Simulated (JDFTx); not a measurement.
BiO:

```
CELL_PARAMETERS angstrom
1.99990 1.15464 3.12233
-1.99990 1.15464 3.12233
0.00000 -2.30928 3.12233
ATOMIC_POSITIONS crystal
Bi 0.00727 0.00727 0.00727
O 0.26773 0.26773 0.26773
```

The cell comes from a database or a generator and needn't be the stable form of this composition.

Program: JDFTx 1.7.0 (patched build). Alike in all runs: level PBE; cell as given; k mesh 6 × 6 × 6; cutoff (eV) 1143; smearing fermi-dirac 0.05 eV. Hardware: 1 thread of AMD EPYC 7R43 64-Core Processor (Zen 3), on a shared host.

Order these runs on this cell by their wall time, lowest first.
A. task band structure; potentials or basis PseudoDojo-SR-PBE-0.4.1-standard with smoothed tails; spin off; max SCF steps 30; SCF threshold on the energy 1e-06 Ha; solver of the electrons minimize; further solve for the empty bands no; band ratio of the Davidson solver 1.3
B. task single point; potentials or basis PseudoDojo-FR-PBE-0.4-standard with smoothed tails; spin SOC, no magnetisation; max SCF steps 100; SCF threshold on the energy 1e-08 Ha; solver of the electrons scf; further solve for the empty bands yes
C. task single point; potentials or basis PseudoDojo-SR-PBE-0.4.1-standard with smoothed tails; spin off; max SCF steps 100; SCF threshold on the energy 1e-09 Ha; solver of the electrons scf; further solve for the empty bands yes

A (51 s), C (140 s), B (370 s).

Caveats: an odd number of electrons without spin polarisation forces a metal (some runs); a magnetic or distorted state may lie lower (some runs).

Not every run made on this cell is shown here.
